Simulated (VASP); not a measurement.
Write the native input for VASP 6.6.1 that does the following.

* Task: single point
* Functional: PBE
* Potentials or basis: VASP PAW PBE potentials, release 64 (Bi_d_GW, Se_GW)
* Cutoff: 450 eV
* k mesh: 4 × 4 × 4
* Occupations: gaussian, width 0.02 eV
* Spin: no spin polarisation
* Further INCAR settings: ALGO = Normal; EDIFF = 1e-06; NBANDS = 18

The structure of BiSe lies in POSCAR:

```
BiSe
1.0
    0.0000000000      2.9950000000      2.9950000000
    2.9950000000      0.0000000000      2.9950000000
    2.9950000000      2.9950000000      0.0000000000
Bi Se
1 1
Direct
    0.0000000000      0.0000000000      0.0000000000
    0.5000000000      0.5000000000      0.5000000000
```

Measurements of this composition are mostly on another form, of space group No. 164.

The input as run:

INCAR

```
SYSTEM = BiSe
ALGO = Normal
EDIFF = 1E-6
ENCUT = 450
GGA = PE
ISIF = 2
ISMEAR = 0
LASPH = .True.
LCHARG = .False.
LREAL = .False.
LWAVE = .False.
NBANDS = 18
NELM = 60
PREC = Accurate
SIGMA = 0.02
```

KPOINTS

```
k-points
0
Gamma
  4 4 4
  0 0 0
```

Potentials or basis: VASP PAW PBE potentials, release 64 (Bi_d_GW, Se_GW).

Command:

```console
$ cat potpaw_PBE.64/Bi_d_GW/POTCAR potpaw_PBE.64/Se_GW/POTCAR > POTCAR
$ mpirun -np 1 vasp_std > vasp.out
```

Results of the run:

The pressure is 5.9 GPa. The band gap on the k mesh is none (metal or under the smearing width).

Caveat: the k mesh is coarse (spacing up to 0.45 Å⁻¹), so the values aren't converged; spin-orbit coupling is left out, which moves the levels of the heavy elements.

Wall time 11 s on 1 thread of Intel(R) Xeon(R) 6975P-C (Granite Rapids), on a shared host, peak memory 0.17 GiB.
